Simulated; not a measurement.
**Sensitivity of the gradients in VO2F to the input**

This input was run with an electronic-structure code:

```yaml
crystal:
  lattice:
    - [7.1009630284, 0.0, 0.0]
    - [0.0, 5.323007, 0.0]
    - [-0.9118938851, 0.0, 5.6721281653]
  atoms:
    - { symbol: V, position: [0.323079, 0.604099, 0.753806] }
    - { symbol: V, position: [0.323079, 0.895901, 0.253806] }
    - { symbol: V, position: [0.676921, 0.395901, 0.246194] }
    - { symbol: V, position: [0.676921, 0.104099, 0.746194] }
    - { symbol: O, position: [0.780991, 0.136947, 0.027744] }
    - { symbol: O, position: [0.219009, 0.636947, 0.472256] }
    - { symbol: O, position: [0.780991, 0.363053, 0.527744] }
    - { symbol: O, position: [0.219009, 0.863053, 0.972256] }
    - { symbol: O, position: [0.498151, 0.879245, 0.742443] }
    - { symbol: O, position: [0.501849, 0.379245, 0.757557] }
    - { symbol: O, position: [0.498151, 0.620755, 0.242443] }
    - { symbol: O, position: [0.501849, 0.120755, 0.257557] }
    - { symbol: F, position: [0.161584, 0.090381, 0.379228] }
    - { symbol: F, position: [0.161584, 0.409619, 0.879228] }
    - { symbol: F, position: [0.838416, 0.909619, 0.620772] }
    - { symbol: F, position: [0.838416, 0.590381, 0.120772] }
  symmetry: { detect: false }
kpoints:
  mp_grid: { grid: [3, 4, 4] }
scf:
  occupations: { method: fermi_dirac, width: 0.02 }
  convergence: { dr2_threshold: 0.0001 }
hamiltonian:
  xc: pbe
  pseudopotentials: { kind: paw }
  hubbard: { sites: [{ species: V, l: d, u_eff: 4.0 }], double_counting: amf }
output:
  forces: true
  stress: true
  populations: true
  efg:
    quadrupole_moments_barn: { V: -0.052, O: -0.02558 }
    contact_densities: true
```

```sh
dft run input.yaml --threads 1 --pin off --max-ram 2560MiB --backend cpu --events-out ev --progress --plain --runs-dir out
```

It converged. Of its output the block on the nuclei alone is shown, without the SCF iterations, energies, forces and stress (one atom of each set):

```
--- PAW observables at the nuclei: V_zz in 10²¹ V/m², potentials from the cell's mean, atoms counted from 1 ---
  atom   1  V  V_zz =    +3.753805   η = 0.3026   by run symmetry: not_imposed   C_q = -4.7199 MHz
            electrostatic potential = -2683.064987 V   contact ρ = 66016.501073 e/Å³
  atom   5  O  V_zz =    +2.593084   η = 0.6325   by run symmetry: not_imposed   C_q = -1.6039 MHz
            electrostatic potential = -618.301196 V   contact ρ = 2161.011510 e/Å³
  atom   9  O  V_zz =    +4.936289   η = 0.4023   by run symmetry: not_imposed   C_q = -3.0532 MHz
            electrostatic potential = -618.476113 V   contact ρ = 2158.617146 e/Å³
  atom  13  F  V_zz =    +8.467106   η = 0.2087   by run symmetry: not_imposed
            electrostatic potential = -735.467126 V   contact ρ = 3129.726689 e/Å³
```

**Question.** Can these gradients be trusted, and how do they compare with a run on standard settings?

**Answer.** Not as converged values. Against the standard input the change is `crystal.symmetry`: not typed → {detect: false}; `hamiltonian.hubbard`: not typed → {sites: [{species: V, l: d, u_eff: 4.0}], double_counting: amf}; `scf.convergence.dr2_threshold`: not typed → 0.0001. A site carries the number of its first atom; V_zz in 10²¹ V/m².

```csv
site,atom,V_zz standard,η standard,V_zz here,η here
V,1,3.70,0.43,3.75,0.30
O5,5,2.69,0.71,2.59,0.63
O9,9,4.63,0.60,4.94,0.40
F,13,8.43,0.17,8.47,0.21
```

The largest change of V_zz is on O9, from 4.63 to 4.94. The whole tensor moves most on O5, by 0.71 along its most changed direction. In per cent, |V_zz| changes by +1 on V, -3 to +7 on O, 0 on F (all sites that start above 0.5). Where |V_zz| stays above 0.1, η moves most on O9, from 0.60 to 0.40. SCF iterations: 10 and 12. New warnings: force scf threshold loose, stress scf threshold loose. In the changed run the SCF threshold is loose, so its values aren't converged ones.

On the reference run: At this cell the principal stresses reach 5 GPa in size with PBE, which can matter for small gradients. The largest force is 1.2 eV/Å, so the atoms aren't at the calculated equilibrium and relaxing them would move these values.

Of two timed runs behind this (inputs of 16 atoms), the shorter took 11 s of wall time and the longer 40 s, on one thread of AMD EPYC 9R45 (Zen 5). The hosts were shared, so the times are rough. The program was a development build.
